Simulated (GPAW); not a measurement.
A run of GPAW 26.7.0 is set up as follows.

Contents of run.py:

```python
from ase import Atoms
from ase.filters import FrechetCellFilter
from ase.io import write
from ase.optimize import BFGS
from ase.units import GPa
from gpaw import GPAW, PW, setup_paths

setup_paths.insert(0, '.')

atoms = Atoms(['Sr', 'O'],
              cell=[[0.0, 2.5663, 2.5663],
                    [2.5663, 0.0, 2.5663],
                    [2.5663, 2.5663, 0.0]],
              scaled_positions=[[0.5, 0.5, 0.5],
                                [0.0, 0.0, 0.0]],
              pbc=True)

calc = GPAW(mode=PW(800),
            xc='PBEsol',
            kpts={'size': (9, 9, 9), 'gamma': True},
            occupations={'name': 'fermi-dirac', 'width': 0.05},
            nbands=16,
            convergence={'density': 1e-05, 'forces': 0.0001},
            maxiter=150,
            txt='gpaw.txt')
atoms.calc = calc
opt = BFGS(FrechetCellFilter(atoms, scalar_pressure=2 * GPa), trajectory='relax.traj', logfile='-')
done = opt.run(fmax=0.02, steps=60)
calc.write('gs.gpw')
write('result.traj', atoms)
print('Converged:', done)
print('Cell:', atoms.cell.cellpar().round(4))
print('Volume:', round(atoms.get_volume(), 4))
print(atoms.get_scaled_positions().round(5))
```

Potentials or basis: PAW data sets generated in the run's folder for this functional, pw.

Launch:

```sh
$ gpaw-setup -f PBEsol O Sr
$ OMP_NUM_THREADS=1 python run.py
```

Q: What does it give for the band gap on the k mesh?

A: 3.29 eV, indirect (least direct gap 3.36 eV).

Q: What does it give for the relaxed volume?

A: 16.56 Å³/atom.

Q: Predict the space group after relaxing (to 0.05 Å).

A: Fm-3m (No. 225).

Q: What does it give for the relaxed cell?

A: a = 3.604 Å, b = 3.604 Å, c = 3.604 Å, α = 60.00°, β = 60.00°, γ = 60.00°.

Final structure:
```
Sr O
1.0
     0.00000    2.54872    2.54872
     2.54872    0.00000    2.54872
     2.54872    2.54872    0.00000
Sr O
1 1
Direct
  0.50000 0.50000 0.50000
  0.00000 0.00000 0.00000
```

Caveat: the real-space grid changes only in steps as the cell moves; an odd mesh through Γ misses points on the zone boundary, where band edges often lie. As with any semilocal functional, this PBEsol gap is likely too small.

The PBEsol cell relaxation behind this (2 atoms in its input) took 40 s on one thread of Arm Neoverse V2. The host was shared with other jobs.
